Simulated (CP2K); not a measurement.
**AgI under changes of volume**

One of the cells (33.902 Å³/atom); the others are scaled copies at fixed shape and fractional positions:

```xyz
2
Lattice="4.5771 0.0000 0.0000 2.2886 3.9639 0.0000 2.2886 1.3213 3.7372" Properties=species:S:1:pos:R:3 pbc="T T T"
I     6.8657    3.9639    2.8029
Ag    0.0000    0.0000    0.0000
```

Measurements of this composition are mostly on another form, of space group No. 229.

* Program: CP2K 2026.2
* Functional: PBEsol
* Potentials or basis: POTENTIAL_UZH I GTH-PBE-q7, Ag GTH-PBE-q11; TZVP-MOLOPT-PBE-GTH basis
* Density cutoff: 6123 eV
* k mesh: 7 × 7 × 7
* Occupations: fermi-dirac, width 0.05 eV
* Spin: no spin polarisation

```csv
volume (Å³/atom),energy over the lowest point (meV/atom),pressure (GPa)
31.868,25.78,3.3
32.546,13.81,2.3
33.224,5.83,1.5
33.902,?,?
34.580,0.00,0.0
35.258,1.37,-0.6
35.936,5.16,-1.2
```

Task: What does the run at 33.902 Å³/atom give?

Result: Energy over the lowest point 1.36 meV/atom; pressure 0.7 GPa.

Worked out: A Birch-Murnaghan fit of order 3 (a polynomial in V^(-2/3)) to the other rows has its minimum at 34.56 Å³/atom with B0 = V·E''(V) = 33 GPa and B' = 5.4. It gives 1.36 meV/atom at 33.902 Å³/atom, against the run's 1.36, and -dE/dV = 0.7 GPa, against 0.7.

Energies are extrapolated to zero smearing.

Caveats: the potentials were made for another functional, which shifts forces and pressure; the basis of atomic orbitals isn't converged, which shifts pressures, moduli and gaps.

Timing: 7 timed runs behind this (PBEsol single point; inputs of 2 atoms) took 25 to 31 s of wall time each (median 29 s), on one thread of Arm Neoverse V1. Launch command: `OMP_NUM_THREADS=1 cp2k.psmp -i agi_eos.inp -o agi_eos.out`. The hosts were shared, so the times are rough.
